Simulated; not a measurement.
## YMg: strain energy, fitted

YMg, Pm-3m, a = 3.803 Å. The structure is a COD entry; whether it is the stable form wasn't checked. The program: PBE, PAW, 420 eV, Γ-centred 12×12×12 mesh on 2 atoms, Gaussian smearing 0.10 eV; no spin polarisation. Series: equal strain along all axes, cell held, atoms fixed by symmetry; x is the strain in per cent. y is the free energy over the unstrained cell, V0 = 27.503 Å³/atom.

```tsv
x (%)	y (meV/atom)
-6.0	?
-4.0	56.62
-2.0	13.53
0.0	0.00
2.0	12.29
4.0	46.96
6.0	100.79
```

Problem. Fit y = c2 x² + c3 x³ to the other rows, turn c2 into a modulus, and predict the missing energy.

Solution. Least squares on the rows shown. y = 3.2407 x² − 0.073795 x³. In eV per unit strain² c2 is 32.41; the stiffness is B for this strain (E = 9/2 B V0 ε², shape held): 2 × 32.41 × 160.2 / (9 × 27.503) = 42 GPa. At x = -6.0 the fit asked for gives 132.60 meV/atom. The run gave 133.27 meV/atom, so the fit is 0.67 meV/atom too low, 0.5 % of the span of the series, against an rms of 0.09 meV/atom on the fitted rows. The row lies outside the fitted range. With a term in x⁴ added, a fit to the same known rows predicts 133.41 meV/atom, so most of the miss is curvature that the known rows already hold.

Time and hardware: 7 of the runs behind this (PBE single point; inputs of 2 atoms) needed 1.8 to 4.3 s of wall time each (median 2.2 s), on one thread (processor not recorded). Launch command of the longest: `dft run input.yaml --threads 1 --pin off --max-ram 1331MiB --backend cpu --events-out ev --progress --plain --runs-dir out`. The program was a development build.
